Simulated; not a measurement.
Ti3AlN:

```
CELL_PARAMETERS angstrom
4.11701 0.00000 0.00000
0.00000 4.11701 0.00000
0.00000 0.00000 4.11701
ATOMIC_POSITIONS crystal
Ti 0.00000 0.50000 0.50000
Ti 0.50000 0.50000 0.00000
Ti 0.50000 0.00000 0.50000
Al 0.00000 0.00000 0.00000
N 0.50000 0.50000 0.50000
```

The cell comes from a database or a generator and needn't be the stable form of this composition.

```yaml
Program: an electronic-structure code
Task: single point
Functional: PBE
Potentials_or_basis: built-in PAW
Cutoff: "420 eV (not typed: the program's choice for these potentials)"
k_mesh: 7 × 7 × 7
Occupations: fermi-dirac, width 0.05 eV
Spin: no spin polarisation
```

On this cell: pressure 1.2 GPa; largest force zero by symmetry; band gap on the k mesh none (metal or under the smearing width).

The same run follows on a disturbed copy (atoms moved at random, drawn with an rms of 0.05 Å):

```
CELL_PARAMETERS angstrom
4.11701 0.00000 0.00000
0.00000 4.11701 0.00000
0.00000 0.00000 4.11701
ATOMIC_POSITIONS crystal
Ti 0.00252 0.49897 0.48174
Ti 0.49199 0.50272 0.99515
Ti 0.49491 0.99391 0.49701
Al 0.99197 0.99933 0.00510
N 0.50733 0.50734 0.50351
```

Question: What does the disturbed cell give?

Answer: The energy (extrapolated to zero smearing) moves by +11.5 meV/atom; pressure 1.5 GPa; largest force 1.133 eV/Å; band gap on the k mesh none (metal or under the smearing width).

Forces in eV/Å, atoms in the order of the input:
```
Ti   0.012 -0.067  0.435
Ti   0.088 -0.249  0.408
Ti  -0.060  1.088 -0.314
Al   0.218  0.091 -0.226
N   -0.259 -0.862 -0.304
```

Stress tensor (GPa, compression positive):
```
 1.43 -0.19 -0.27
-0.19  1.61 -0.06
-0.27 -0.06  1.56
```

Cost: of two timed runs behind this (PBE single point; inputs of 5 atoms), the shorter took 2 s of wall time and the longer 18 s, on 2 threads of Arm Neoverse V1. Launch command: `dft run input.yaml --threads 2 --pin off --max-ram 5120MiB --backend cpu --events-out ev --progress --plain --runs-dir out`. The hosts were shared with other jobs. The program was a development build.
